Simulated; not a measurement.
TiSe under changes of volume

One of the cells (17.058 Å³/atom); the others are scaled copies at fixed shape and fractional positions:

```xyz
4
Lattice="3.5590 0.0000 0.0000 -1.7795 3.0822 0.0000 0.0000 0.0000 6.2200" Properties=species:S:1:pos:R:3 pbc="T T T"
Se    1.7795    1.0274    4.6650
Se    0.0000    2.0548    1.5550
Ti    0.0000    0.0000    3.1100
Ti    0.0000    0.0000    0.0000
```

```yaml
Program: an electronic-structure code
Functional: PBEsol
Potentials_or_basis: all-electron LAPW, scalar-relativistic
Cutoff: 246 eV (chosen from the basis error)
Basis_error_allowed: 0.002 eV/atom
k_mesh: 9 × 9 × 5
Occupations: fermi-dirac, width 0.05 eV
Spin: no spin polarisation
```

```tsv
volume (Å³/atom)	energy over the lowest point (meV/atom)	pressure (GPa)
16.034	?	?
16.375	8.01	4.7
16.716	1.11	1.9
17.058	0.00	-0.7
17.399	4.00	-2.9
17.740	12.63	-5.0
18.081	25.40	-6.8
```

**Question.** What does the run at 16.034 Å³/atom give?

**Answer.** Energy over the lowest point 21.28 meV/atom; pressure 7.9 GPa.

Worked out: A Birch-Murnaghan fit of order 3 (a polynomial in V^(-2/3)) to the other rows has its minimum at 16.96 Å³/atom with B0 = V·E''(V) = 124 GPa and B' = 4.5 at fixed shape and positions, which overstates the stiffness. It gives 21.30 meV/atom at 16.034 Å³/atom, against the run's 21.28, and -dE/dV = 7.9 GPa, against 7.9.

Energies are extrapolated to zero smearing.

Timing: 6 timed runs behind this (PBEsol single point; inputs of 4 atoms) needed 14 to 16 s of wall time each (median 15 s), on 2 threads of Arm Neoverse V1. Launch command: `dft run input.yaml --threads 2 --pin off --max-ram 6144MiB --backend cpu --events-out ev --progress --plain --runs-dir out`. The hosts were shared, and the program was a development build.
